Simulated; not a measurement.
# Ba2LaTaO6 (C2/m): the equilibrium volume

Aim: the volume at which the pressure of Ba2LaTaO6 (C2/m) vanishes.

Computed with an electronic-structure code (DFT PBEsol, scalar-relativistic, plane waves, PAW, unless a step's input says otherwise).

3 further runs of the same task are left out: 3 set aside as unsound or not needed.

**1. The structure to begin with**

Symmetry: C2/m, No. 12, monoclinic system. The conventional cell has a = 10.579 Å, b = 6.114 Å, c = 6.191 Å, α = 90.00°, β = 125.19°, γ = 90.00°. Ba (site symmetry m) is surrounded by 7 O at 2.73 to 3.10 Å. La (site symmetry 2/m) is surrounded by 6 O at 2.39 to 2.40 Å. O (site symmetry 1) has 1 Ta at 2.01 Å and 1 La at 2.39 Å and 2 Ba at 2.82 to 2.86 Å as nearest neighbours. Around O (site symmetry m) lie 1 Ta at 2.01 Å and 1 La at 2.40 Å and 1 Ba at 2.73 Å. Around Ta (site symmetry 2/m) lie 6 O at 2.01 Å.

Coordinates:

```cif
data_structure
_symmetry_space_group_name_H-M 'P 1'
_symmetry_Int_Tables_number 1
_cell_length_a 6.1094
_cell_length_b 6.1094
_cell_length_c 6.1911
_cell_angle_alpha 119.928
_cell_angle_beta 119.928
_cell_angle_gamma 60.049
_cell_volume 163.64
loop_
_atom_site_label
_atom_site_type_symbol
_atom_site_fract_x
_atom_site_fract_y
_atom_site_fract_z
_atom_site_occupancy
Ba1 Ba 0.24805 0.24805 0.74213 1
Ba2 Ba 0.75195 0.75195 0.25787 1
La1 La 0.00000 0.00000 0.00000 1
O1 O 0.23256 0.69432 0.68871 1
O2 O 0.30568 0.76744 0.31129 1
O3 O 0.76744 0.30568 0.31129 1
O4 O 0.69432 0.23256 0.68871 1
O5 O 0.27340 0.27340 0.20672 1
O6 O 0.72660 0.72660 0.79328 1
Ta1 Ta 0.50000 0.50000 0.50000 1
```

**2. The first run (PBEsol, 4×4×4 mesh)**

input.yaml reads:

```yaml
crystal:
  lattice:
    - [5.28954902, -3.05696338, 0.0]
    - [5.28954902, 3.05696338, 0.0]
    - [-3.56746804, 0.0, 5.05987278]
  atoms:
    - { symbol: Ba, position: [0.24804683, 0.24804683, 0.74212788] }
    - { symbol: Ba, position: [0.75195317, 0.75195317, 0.25787212] }
    - { symbol: La, position: [0.0, 0.0, 0.0] }
    - { symbol: O, position: [0.23256193, 0.69432036, 0.68871281] }
    - { symbol: O, position: [0.30567964, 0.76743807, 0.31128719] }
    - { symbol: O, position: [0.76743807, 0.30567964, 0.31128719] }
    - { symbol: O, position: [0.69432036, 0.23256193, 0.68871281] }
    - { symbol: O, position: [0.27340062, 0.27340062, 0.20672254] }
    - { symbol: O, position: [0.72659938, 0.72659938, 0.79327746] }
    - { symbol: Ta, position: [0.5, 0.5, 0.5] }
basis:
  ecutwfc: 420
kpoints:
  mp_grid: { grid: [4, 4, 4] }
hamiltonian:
  xc: pbesol
scf:
  occupations: { method: gaussian, width: 0.1 }
output:
  forces: true
  stress: true
  eigenvalues: true
```

The run is started by

```sh
> dft run input.yaml --threads 8 --pin off --max-ram 14336MiB --backend cpu --events-out ev --progress --plain --runs-dir out
```

Log, shortened:

```text
Warning: RAYON_NUM_THREADS=8 ignored (pool sized by the plan → 8); use --threads N
[...]
Pseudopotentials: kind: paw
Pseudopotential: Ba, paw, valence charge 10, recommended cutoff 420 eV (normal), Ba.paw
Pseudopotential: La, paw, valence charge 11, recommended cutoff 420 eV (normal), La.paw
Pseudopotential: O, paw, valence charge 6, recommended cutoff 420 eV (normal), O.paw
Pseudopotential: Ta, paw, valence charge 13, recommended cutoff 420 eV (normal), Ta.paw
Functional definition: PBEsol
[...]
Crystal: 10 atoms, lattice volume = 163.636 Å³
Basis set: ecut = 420 eV, 3185 PW (Γ), exchange–correlation on 90×90×90 points (8 copies of the dense FFT grid, shifted against one another)
Bands: 50, of which v1, the nominal top of the filled ones, is band 40 counted from 1 (39 counted from 0)
Symmetry: 4 space group operations
Space group: C2/m (ITA 12), of the structure as read, at distance tolerance 5.5e-5 Å
k-points: 24 of 64
[...]
SCF iter   1: F=—  HF=-31074.397212 eV  |F-HF|=—  |Δ(HF+E_count)|=         —  Δρ=1.53e-2  dr2=3.45e-1  ethr=1.77e-3  ⟨swp⟩=8.4  Hψ=5590  notcnv=0
[...]
SCF iter   8: F=-31074.317819 eV  HF=-31074.317819 eV  |F-HF|=8.07e-9  |Δ(HF+E_count)|=   3.60e-8  Δρ=5.26e-6  dr2=6.04e-8  ethr=1.25e-10  ⟨swp⟩=12.4  Hψ=6599  notcnv=0
[...]
SCF converged after 8 iterations
Free energy (F): -31074.317819 eV
[...]
E sigma→0 (E₀):  -31074.317819 eV
Fermi energy:    10.688662 eV
[...]
--- Forces (eV/Å), atoms counted from 1 ---
  atom   1  Ba     0.00227139    -0.00000000    -0.05140849
  atom   2  Ba    -0.00227139     0.00000000     0.05140849
  atom   3  La     0.00000000     0.00000000     0.00000000
  atom   4  O     -0.09496129     0.07288090     0.00021967
  atom   5  O      0.09496129     0.07288090    -0.00021967
  atom   6  O      0.09496129    -0.07288090    -0.00021967
  atom   7  O     -0.09496129    -0.07288090     0.00021967
  atom   8  O     -0.02211360    -0.00000000    -0.12882480
[...]
--- Stress (GPa, compression-positive) ---
       -3.503794       0.000000       0.217359
        0.000000      -3.365068      -0.000000
        0.217358      -0.000000      -3.728336
  P = ⅓ Tr σ = -3.5324 GPa (-35.324 kbar)
--- Band table (eV; the first three rows and the last of 24) ---
[...]
```

Wall time 2.4 s (8 threads of Arm Neoverse V1, shared host); peak memory 0.85 GiB.

Read off: volume 16.364 Å³/atom, pressure -3.53 GPa, mesh gap 3.61 eV.

(Part 1 of 2 ends here.)
